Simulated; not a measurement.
**Ti₄AlN₃ — field gradients at the nuclei**

The cell is a computed structure from the Materials Project (it need not be an observed phase), atoms as given.

```yaml
crystal:
  lattice:
    - [2.98465, 0.00000, 0.00000]
    - [-1.49232, 2.58478, 0.00000]
    - [0.00000, 0.00000, 23.41642]
  atoms:
    - { symbol: Ti, position: [0.33333, 0.66667, 0.44604] }
    - { symbol: Ti, position: [0.66667, 0.33333, 0.55396] }
    - { symbol: Ti, position: [0.00000, 0.00000, 0.65475] }
    - { symbol: Ti, position: [0.00000, 0.00000, 0.15475] }
    - { symbol: Ti, position: [0.00000, 0.00000, 0.84525] }
    - { symbol: Ti, position: [0.66667, 0.33333, 0.94604] }
    - { symbol: Ti, position: [0.00000, 0.00000, 0.34525] }
    - { symbol: Ti, position: [0.33333, 0.66667, 0.05396] }
    - { symbol: Al, position: [0.66667, 0.33333, 0.75000] }
    - { symbol: Al, position: [0.33333, 0.66667, 0.25000] }
    - { symbol: N, position: [0.66667, 0.33333, 0.10548] }
    - { symbol: N, position: [0.33333, 0.66667, 0.60548] }
    - { symbol: N, position: [0.00000, 0.00000, 0.50000] }
    - { symbol: N, position: [0.66667, 0.33333, 0.39452] }
    - { symbol: N, position: [0.33333, 0.66667, 0.89452] }
    - { symbol: N, position: [0.00000, 0.00000, 0.00000] }
```

Sites (sets of like atoms) are named by element and the number of their first atom in this list.

Level of theory: DFT, r2SCAN, plane waves and PAW, scalar-relativistic, 500 eV cutoff, Γ-centred 13×13×2 k-points, Fermi–Dirac smearing 0.05 eV.

C_Q = eQV_zz/h, which is 24.18 MHz for Q = 1 b and V_zz = 10²¹ V/m²; η = (V_xx − V_yy)/V_zz. Directions are in the Cartesian axes of the cell vectors above, for the atom listed; none is given where the gradient is under 0.02 or η is above 0.95.

```csv
site,first atom,first shell,V_zz (10²¹ V/m²),η,"direction of V_zz (x, y, z)"
Ti1,1,6 N at 2.10–2.14 Å,-0.50,0.00,0.00 0.00 1.00
Ti3,3,3 N at 2.07 Å,1.31,0.00,0.00 0.00 1.00
Al,9,6 Ti at 2.82 Å,-4.08,0.00,0.00 0.00 1.00
N11,11,6 Ti at 2.07–2.10 Å,0.19,0.00,0.00 0.00 1.00
N13,13,6 Ti at 2.14 Å,-0.29,0.00,0.00 0.00 1.00
```

An axis of threefold or higher order runs through Ti1, Ti3, Al, N11 and N13, so V_zz lies along it and η is zero.

The run finds no gap above 0.1 eV (a metal, or nearly one), so the gradients can move by 10 % or more with the k-mesh. With these PAW files V_zz is typically within 2 to 3 % of all-electron values, but misses above 10 % occur on Al.

Cost: a run of the calculation behind this (16 atoms in its input) took 72 s of wall time on one thread of Intel Xeon Platinum 8488C (Sapphire Rapids). Launch command: `dft run input.yaml --threads 1 --pin off --max-ram 2560MiB --backend cpu --events-out ev --progress --plain --runs-dir out`. The host was shared, and the program was a development build.
